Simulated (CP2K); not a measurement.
V:

```
CELL_PARAMETERS angstrom
2.62293 0.00000 0.00000
-0.87431 2.47292 0.00000
-0.87431 -1.23646 2.14161
ATOMIC_POSITIONS crystal
V 0.00000 0.00000 0.00000
```

```yaml
Program: CP2K 2026.2
Task: single point
Functional: PBE
Potentials_or_basis: POTENTIAL_UZH V GTH-PBE-q13; TZVP-MOLOPT-PBE-GTH basis
Density_cutoff: 6123 eV
k_mesh: 12 × 12 × 12
Occupations: fermi-dirac, width 0.05 eV
Spin: collinear spin, ferromagnetic start
Starting_moments: "[2.0] μB"
```

On this cell: pressure -4.6 GPa; net moment 0.00 μB per cell.

The same run follows on a disturbed copy (cell strained at random at fixed volume):

```
CELL_PARAMETERS angstrom
2.66472 0.00000 0.00000
-0.79817 2.46897 0.00000
-0.92946 -1.20816 2.11140
ATOMIC_POSITIONS crystal
V 0.01027 0.00456 0.99881
```

Question: What changes?

Answer: The energy moves by +3.1 meV/atom; pressure -4.6 GPa; net moment 0.00 μB per cell.

Stress tensor (GPa, compression positive):
```
-5.17 -1.55  0.11
-1.55 -5.10 -0.06
 0.11 -0.06 -3.61
```

Caveats: the basis of atomic orbitals isn't converged, which shifts pressures, moduli and gaps.

Of two timed runs behind this (PBE single point), the shorter took 6.5 min of wall time and the longer 13 min, on one thread of Arm Neoverse V1. Launch command: `OMP_NUM_THREADS=1 cp2k.psmp -i v_scf.inp -o v_scf.out`. The hosts were shared with other jobs, which can slow a run.
